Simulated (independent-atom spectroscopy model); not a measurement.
Simulated for a thin foil from relativistic binary-encounter-Bethe cross sections with tabulated yields, Coster-Kronig feeding and branching; no absorption or detector response. Only a fixed set of main lines is modelled (Kα, Kβ; from Sc Lℓ, Lη, Lα, Lβ1-4,6,15, Lγ1-3; from Gd Mα and Mβ, which are rough), and Siegbahn partners within 80 eV are merged at their weighted mean. Lines under 0.5 % are left out. Conditions: 100 keV beam, spectrum up to 40 keV.

Q: Every element of the compound shows at least one peak. Which elements are present, and in what ratio?

```
energy (keV)  relative intensity
       0.811                 3.6
       0.831                0.85
       0.884                 1.6
       0.907                0.57
       0.929                58.3
       0.949                15.0
       1.012                28.7
       1.022                 2.9
       1.035                11.1
       1.107                 1.5
       3.045                 1.0
       3.335                 3.8
       3.443                26.8
       3.606                 1.3
       3.663                11.3
       3.734                 4.7
       3.768               100.0
       3.905                 3.2
       4.029                44.9
       4.101                18.3
       4.132                 1.4
       4.173                0.79
       4.302                13.3
       4.376                0.93
       4.572                 6.1
       4.829                 3.8
       8.041                48.3
       8.631                23.1
       8.905                 6.5
       9.572                 3.2
      25.044                 1.9
      25.271                 3.6
      27.202                 6.5
      27.472                12.1
      28.471                 1.0
      30.978                 3.5
      31.704                0.68
```

In this model the signal per atom, relative to the largest, is 1.00 for the peak at 0.929, 0.983 for the peak at 1.012, 0.919 for the peak at 3.443, 0.857 for the peak at 3.768.

A: ZnCu₂SnTe₄. Assignments: 0.811 Cu Lℓ, 0.831 Cu Lη, 0.884 Zn Lℓ, 0.907 Zn Lη, 0.929 Cu Lα1,2, 0.949 Cu Lβ1, 1.012 Zn Lα1,2, 1.022 Cu Lβ3,4, 1.035 Zn Lβ1, 1.107 Zn Lβ3,4, 3.045 Sn Lℓ, 3.335 Te Lℓ, 3.443 Sn Lα1,2, 3.606 Te Lη, 3.663 Sn Lβ1, 3.734 Sn Lβ3,4, 3.768 Te Lα1,2, 3.905 Sn Lβ2,15, 4.029 Te Lβ1, 4.101 Te Lβ3,4, 4.132 Sn Lγ1, 4.173 Te Lβ6, 4.302 Te Lβ2,15, 4.376 Sn Lγ2,3, 4.572 Te Lγ1, 4.829 Te Lγ2,3, 8.041 Cu Kα1,2, 8.631 Zn Kα1,2, 8.905 Cu Kβ1,3, 9.572 Zn Kβ1,3, 25.044 Sn Kα2, 25.271 Sn Kα1, 27.202 Te Kα2, 27.472 Te Kα1, 28.471 Sn Kβ1,3, 30.978 Te Kβ1,3, 31.704 Te Kβ2. Intensity over signal per atom gives Cu 58.3/1.00 ≈ 58, Zn 28.7/0.983 ≈ 29, Sn 26.8/0.919 ≈ 29, Te 100.0/0.857 ≈ 120, in the ratio 2 : 1 : 1 : 4.
